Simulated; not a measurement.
**ZrSnTe under changes of volume**

One of the cells (24.580 Å³/atom); the others are scaled copies at fixed shape and fractional positions:

```
CELL_PARAMETERS angstrom
4.09708 0.00000 0.00000
0.00000 4.09708 0.00000
0.00000 0.00000 8.78584
ATOMIC_POSITIONS crystal
Te 0.00000 0.50000 0.38059
Te 0.50000 0.00000 0.61941
Sn 0.50000 0.50000 0.00000
Sn 0.00000 0.00000 0.00000
Zr 0.00000 0.50000 0.73643
Zr 0.50000 0.00000 0.26357
```

The cell comes from a database or a generator and needn't be the stable form of this composition.

```yaml
Program: an electronic-structure code
Functional: PBEsol
Potentials_or_basis: all-electron LAPW, scalar-relativistic
Cutoff: 236 eV (chosen from the basis error)
Basis_error_allowed: 0.001 eV/atom
k_mesh: 7 × 7 × 3
Occupations: fermi-dirac, width 0.05 eV
Spin: no spin polarisation
```

```tsv
volume (Å³/atom)	energy over the lowest point (meV/atom)	pressure (GPa)	largest force (eV/Å)
23.105	4.03	2.4	0.135
23.597	0.00	0.3	0.099
24.088	2.04	-1.6	0.067
24.580	9.50	-3.2	0.050
25.072	21.77	-4.7	0.035
25.563	?	?	?
26.055	58.75	-7.2	0.034
```

Q: What does the run at 25.563 Å³/atom give?

A: Energy over the lowest point 38.35 meV/atom; pressure -6.0 GPa; largest force 0.021 eV/Å.

Worked out: A Birch-Murnaghan fit of order 3 (a polynomial in V^(-2/3)) to the other rows has its minimum at 23.67 Å³/atom with B0 = V·E''(V) = 93 GPa and B' = 4.5 at fixed shape and positions, which overstates the stiffness. It gives 38.33 meV/atom at 25.563 Å³/atom, against the run's 38.35, and -dE/dV = -6.0 GPa, against -6.0.

Energies are extrapolated to zero smearing.

Cost: 7 timed runs behind this (PBEsol single point; inputs of 6 atoms) took 15 to 16 s of wall time each (median 16 s), on 4 threads of Arm Neoverse V2. Launch command: `dft run input.yaml --threads 4 --pin off --max-ram 12288MiB --backend cpu --events-out ev --progress --plain --runs-dir out`. The hosts were shared, and the program was a development build.
